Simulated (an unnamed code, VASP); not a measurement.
## HgS: VASP beside the unnamed code

INCAR

```
ALGO = Normal
EDIFF = 1E-6
EDIFFG = -0.005
ENCUT = 600
IBRION = 2
ISIF = 3
ISMEAR = -1
LASPH = T
LCHARG = F
LREAL = F
LWAVE = F
NELM = 100
NSW = 40
PREC = Accurate
SIGMA = 0.05
```

Contents of KPOINTS:

```
k-points
0
Gamma
  8 8 8
```

File POSCAR:

```
HgS
1.0
    0.0000000000      2.9258500000      2.9258500000
    2.9258500000      0.0000000000      2.9258500000
    2.9258500000      2.9258500000      0.0000000000
Hg S
1 1
Direct
    0.0000000000      0.0000000000      0.0000000000
    0.7500000000      0.7500000000      0.7500000000
```

File input.yaml:

```yaml
crystal:
  lattice:
    - [0.0, 2.92585, 2.92585]
    - [2.92585, 0.0, 2.92585]
    - [2.92585, 2.92585, 0.0]
  atoms:
    - { symbol: Hg, position: [0.0, 0.0, 0.0] }
    - { symbol: S, position: [0.75, 0.75, 0.75] }
hamiltonian:
  xc: lda
  pseudopotentials: { kind: paw }
kpoints:
  mp_grid: { grid: [8, 8, 8] }
scf:
  occupations: { method: fermi_dirac, width: 0.05 }
output:
  forces: true
  stress: true
  write_density: true
  write_potential: true
  elf: true
  volumetric_format: npy
relax:
  f_tol: 0.01
  max_steps: 40
  cell: { stress_tol: 0.05 }
```

Measurements of this composition are mostly on another form, of space group No. 152.

Alike in both runs: task relaxation of cell and atoms; functional LDA; k mesh 8 × 8 × 8; occupations fermi-dirac, width 0.05 eV; no spin polarisation.

|  | VASP | unnamed code |
| --- | --- | --- |
| version | VASP 6.6.1 | unnamed code |
| potentials or method | VASP PAW LDA potentials, release 64 (Hg, S) | unnamed-code PAW |
| plane-wave cutoff (eV) | 600 | 420 |
| valence electrons in the cell | 18 | 26 |

```csv
,VASP,unnamed code,unnamed code less VASP
"gap on the k mesh at the Fermi level, each at its own relaxed structure (eV)",none,none,-
relaxed volume (Å³/atom),24.77,24.54,-0.230
relaxed cell length with the largest relative difference (Å),4.123,4.110,-0.0128
energy change over the relaxation (meV/atom),-1,-2,-1.5
```

A gap of «none» marks a metal or a gap that the smearing closes. The two sets of potentials don't hold the same shells in valence.

Caveats: the plane-wave basis is chosen anew once the cell has moved, so the energies of steps on either side of that aren't comparable (unnamed code); the PAW data sets come from PBE, with cores solved anew for the run's functional, which leaves a small shift of forces and pressure (unnamed code). Spin-orbit coupling is left out, which matters for the levels of Hg. LDA usually gives volumes a few per cent too small. Zero-point motion and thermal expansion aren't in these numbers.

How long it took:

- unnamed code: 9.4 s of wall time on 2 threads of an Intel Xeon at 2.5 GHz (Skylake/Cascade Lake), started by `dft run input.yaml --threads 2 --pin off --max-ram 5632MiB --backend cpu --events-out ev --progress --plain --runs-dir out`.

Each time is that of a single run on a shared host, so it is rough. The unnamed code's time covers its whole relaxation, of 4 steps. The unnamed code was a development build. These times show the scale of the cost.
